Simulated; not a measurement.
Ca4Al6WO16: a ladder of calculations

Cell of run 1: an entry of the Crystallography Open Database (COD).

```cif
data_Ca4Al6WO16
_symmetry_space_group_name_H-M 'I-43m'
_symmetry_Int_Tables_number 217
_cell_length_a 9.2900
_cell_length_b 9.2900
_cell_length_c 9.2900
_cell_angle_alpha 90.000
_cell_angle_beta 90.000
_cell_angle_gamma 90.000
loop_
_atom_site_label
_atom_site_type_symbol
_atom_site_symmetry_multiplicity
_atom_site_Wyckoff_symbol
_atom_site_fract_x
_atom_site_fract_y
_atom_site_fract_z
Ca Ca 8 c 0.2400 0.2400 0.2400
Al Al 12 d 0.2500 0.5000 0.0000
W W 2 a 0.0000 0.0000 0.0000
O12 O 24 g 0.1400 0.4500 0.1400
O24 O 8 c 0.3800 0.3800 0.3800
```

One atom of each set is listed; the run and its k-mesh use a cell of 27 atoms with edges of 8.05, 8.05, 8.05 Å.

Relaxed positions (PBE, cell held):

Ca (0.2467, 0.2467, 0.2467)
Al (0.2500, 0.5000, 0.0000)
W (0.0000, 0.0000, 0.0000)
O12 (0.1517, 0.4496, 0.1517)
O24 (0.3891, 0.3891, 0.3891)

All runs are DFT with the program (plane waves and PAW, scalar-relativistic unless spin–orbit coupling is named, Γ-centred meshes, Fermi–Dirac smearing where given) in this cell.

Run 1: PBE, atoms as given; 420 eV, 4×4×4 k-points, smearing 0.02 eV.
Run 2: PBE, atoms relaxed; 420 eV, 4×4×4 k-points, smearing 0.02 eV.
Run 3: r2SCAN, at the relaxed atoms; 500 eV, 4×4×4 k-points, smearing 0.02 eV.
Run 4: PBE with spin–orbit coupling, at the relaxed atoms; 420 eV, 4×4×4 k-points, smearing 0.02 eV.

```
run  Ca V_zz (η)   Al V_zz (η)  O12 V_zz (η)  O24 V_zz (η)
  1  3.34 (0.00)  -0.78 (0.00)  -2.60 (0.99)   3.28 (0.00)
  2  4.34 (0.00)   0.99 (0.00)   2.84 (0.48)   1.32 (0.00)
  3  4.41 (0.00)   0.99 (0.00)   2.61 (0.38)   1.30 (0.00)
  4            ?             ?             ?             ?
```

V_zz in 10²¹ V/m²; 4 of the 5 sets of like atoms are followed.

Problem. Estimate the row of run 4.

Solution. Ca: 4.34 (0.00); Al: 0.99 (0.00); O12: 2.85 (0.48); O24: 1.34 (0.00). It lies nearest to run 2, from whose tensors on these sites it differs by 0.02 at most (largest principal value of the difference). Taken one at a time, the positions of the atoms (as given or relaxed) move the tensors on these sites by up to 1.95 (largest principal value of the change, on O24), the functional (r2SCAN with its higher cutoff) by 0.30 (O12), spin–orbit coupling by 0.02. On some sites the largest principal value moves to another axis from run to run, and the sign of V_zz can flip with it.

The database positions were far from equilibrium, so the relaxed structure may not be the compound's real one. With these PAW files V_zz is typically within 2 to 3 % of all-electron values, but misses above 10 % occur on Al. In runs 1, 3 the atoms aren't at the calculated equilibrium (largest force 5.1, 0.52 eV/Å). Run 1: The database positions are far from the calculated equilibrium, so these values describe the entry as written and may be far from the real compound's.

Cost: 4 timed runs behind this (inputs of 27 atoms) needed 27 s to 4.5 min of wall time each, on one thread of Intel Xeon Platinum 8559C (Emerald Rapids). Launch command: `dft run input.yaml --threads 1 --pin off --max-ram 3072MiB --backend cpu --events-out ev --progress --plain --runs-dir out`. The hosts were shared, so the times are rough. The program was a development build.
